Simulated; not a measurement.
HgPd: a sublattice moved along a line

Theory: DFT PBEsol, scalar-relativistic, plane waves, PAW. The runs took a 420 eV cutoff, a Γ-centred 16×16×14 mesh and Gaussian smearing (0.15 eV). Spin–orbit coupling is left out, which can shift energies with elements as heavy as these. No spin polarisation. Energies are free energies at this smearing, counted from the undisturbed cell; pressure is positive in compression.

Reference structure (as given, not relaxed at this level; it stands at 0.0 GPa, and it needn't be the usual structure):

```xyz
2
Lattice="3.0300 0.0000 0.0000 0.0000 3.0300 0.0000 0.0000 0.0000 3.6920" Properties=species:S:1:pos:R:3 pbc="T T T"
Hg    0.0000    0.0000    0.0000
Pd    1.5150    1.5150    1.8460
```

Every Hg atom is moved by x along the Cartesian unit vector (0.000, 1.000, 0.000); the cell and all other atoms stay fixed. The cell is metallic on the mesh throughout.

```
  x (Å)  ΔE (meV/cell)
-0.2000           83.4
-0.1000           21.0
 0.0000            0.0
 0.0250            1.3
 0.0500            5.3
 0.0750           11.8
 0.1250           32.7
 0.1500           47.1
 0.1750           64.0
```

Q: Predict the force along x on the moved atoms (eV/Å) at each point.

A:
```tsv
x (Å)	force along x on the moved atoms (eV/Å)
-0.2000	0.83
-0.1000	0.42
0.0000	0.00
0.0250	-0.10
0.0500	-0.21
0.0750	-0.31
0.1250	-0.52
0.1500	-0.63
0.1750	-0.73
```

Timing: 9 of the runs behind this (PBEsol single point; inputs of 2 atoms) took 14 to 65 s of wall time each (median 46 s), on one thread of Arm Neoverse V1. Launch command: `dft run input.yaml --threads 1 --pin off --max-ram 2560MiB --backend cpu --events-out ev --progress --plain --runs-dir out`. The hosts were shared, so the times are rough. The program was a development build.
